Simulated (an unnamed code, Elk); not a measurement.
BiTe: a sweep of one setting

```
CELL_PARAMETERS angstrom
0.00000 3.23500 3.23500
3.23500 0.00000 3.23500
3.23500 3.23500 0.00000
ATOMIC_POSITIONS crystal
Bi 0.00000 0.00000 0.00000
Te 0.50000 0.50000 0.50000
```

Atoms are numbered in the order listed.

The cell is COD entry 9008604, as deposited and not checked against the literature; nothing was relaxed.

No spin–orbit coupling, which matters for the heavy atoms here.

Sphere radii of the base run: Bi 2.80, Te 2.60 bohr.

All numbers below come from DFT, PBE, all-electron APW+lo, Dirac cores, scalar-relativistic bands in Elk 11.2.3 with local patches.

The runs use a Γ-centred 9×9×9 k mesh, Fermi–Dirac smearing of 0.0816 eV, R·Kmax = 8 on the mean sphere radius, lmax = 10, no spin polarisation; the unnamed code's LAPW agrees with Elk's plain run of this crystal in finding no gap (where the two part, Elk's levels and gaps are left out). One setting is then changed at a time. Where lmaxapw falls under 7, lmaxo is cut to it too; an energy that falls with a smaller angular cutoff is a truncation error, not a better state.

```json
{"lmaxapw": "10 (base)", "free energy less the base's (meV/atom)": "0.0", "Bi1 1s below the Fermi level (eV)": "90519.10", "charge in the sphere of Bi1 (e)": "81.083", "loops": "17", "basis size at Γ": "211"}
{"lmaxapw": "4", "free energy less the base's (meV/atom)": "?", "Bi1 1s below the Fermi level (eV)": "90519.10", "charge in the sphere of Bi1 (e)": "81.082", "loops": "17", "basis size at Γ": "211"}
{"lmaxapw": "5", "free energy less the base's (meV/atom)": "-15.5", "Bi1 1s below the Fermi level (eV)": "90519.10", "charge in the sphere of Bi1 (e)": "81.083", "loops": "17", "basis size at Γ": "211"}
{"lmaxapw": "6", "free energy less the base's (meV/atom)": "?", "Bi1 1s below the Fermi level (eV)": "90519.10", "charge in the sphere of Bi1 (e)": "81.083", "loops": "17", "basis size at Γ": "211"}
{"lmaxapw": "8", "free energy less the base's (meV/atom)": "-0.8", "Bi1 1s below the Fermi level (eV)": "90519.10", "charge in the sphere of Bi1 (e)": "81.083", "loops": "17", "basis size at Γ": "211"}
{"lmaxapw": "12", "free energy less the base's (meV/atom)": "0.1", "Bi1 1s below the Fermi level (eV)": "90519.10", "charge in the sphere of Bi1 (e)": "81.083", "loops": "17", "basis size at Γ": "211"}
```

(1) Give the missing entry: row "4", column "free energy less the base's (meV/atom)".

(2) Fill in "free energy less the base's (meV/atom)" for the row "6".

Answers

(1) -59.1.

(2) -4.8.

Wall time of the runs with 2 atoms in the input: unnamed code, 11 s. They ran on one thread of Arm Neoverse V2 (where recorded). Some hosts were shared, and the unnamed code was a development build.
